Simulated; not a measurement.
Runs of the program on TiS2. The structure is trigonal, space group P-3m1 (No. 164). Conventional cell: a = 3.412 Å, b = 3.412 Å, c = 5.695 Å, α = 90.00°, β = 90.00°, γ = 120.00°. Ti (site symmetry -3m) has 6 S at 2.43 Å as nearest neighbours. Around S (site symmetry 3m) lie 3 Ti at 2.43 Å.

```csv
task,level,potentials or basis,U,cell,k mesh,cutoff (eV),smearing,hubbard projectors,points for each segment of the path,double counting,atoms under strain,other keys,gap on the mesh (eV),pressure (GPa),largest force (eV/Å)
band structure,RPBE+U,built-in PAW,Ti d U = 4 eV,cell strained at random at fixed volume,7 × 7 × 4,420,methfessel-paxton 0.1 eV,all-electron-atomic,14,fll (the default),-,-,0.56,8.3,0.22
relaxation of the atoms,PBE,built-in PAW,-,"atoms relaxed from: atoms moved at random, drawn with an rms of 0.15 Å",7 × 7 × 4,420,methfessel-paxton 0.15 eV,-,-,-,-,-,-,1.1,-
elastic constants,PBE+U,built-in PAW earlier set,Ti d U = 3.5 eV,as given,6 × 6 × 3,740,cold 0.01 eV,all-electron-ortho-atomic,-,fll,clamped,-,0.47,4.1,0.03
electron localisation function,revPBE+U,PseudoDojo stringent (PBE files),Ti d U = 8 eV,volume scaled by 1.08,9 × 9 × 5,1143,fermi-dirac 0.1 eV,ortho-atomic (the default),-,fll,-,-,1.75,(b),(a)
ladder of functionals,r2SCAN,PseudoDojo standard (PBE files),-,as given,9 × 9 × 5,1143,methfessel-paxton 0.1 eV,-,-,-,-,accuracy = medium,0.18,-0.5,0.38
```

Alike in all rows: no spin polarisation.

Fill in the values left out.

(a) 0.47; (b) 3.7.

Caveats: odd divisions of the mesh miss points on the zone boundary, where band edges often lie, so the gap on the mesh can be too wide (some runs); the potentials were made for another functional, which shifts forces and pressure (some runs); the PAW data sets come from PBE, with cores solved anew for the run's functional, which leaves a small shift of forces and pressure (some runs); the thresholds are loose for stress (some runs); the cell is more than 3 GPa from zero pressure, which shifts response properties (some runs); this functional lacks dispersion, which binds the layers, so the pressure and a relaxed spacing across them are unreliable (some runs); the meta-GGA runs on potentials made for a GGA (some runs).

A k mesh can miss the band edges.

Run times: 5 timed runs behind this (inputs of 3 atoms) took 5.3 to 16 s of wall time each (median 7.3 s), on 2 threads of Arm Neoverse V2 or Intel Xeon Platinum 8375C (Ice Lake). For example: RPBE+U band structure, 5.3 s; PBE relaxation, 12 s; PBE+U elastic-constant run, 16 s. Launch command: `dft run input.yaml --threads 2 --pin off --max-ram 5120MiB --backend cpu --events-out ev --progress --plain --runs-dir out`. Each time covers all that its run computed. The hosts were shared, and the program was a development build.
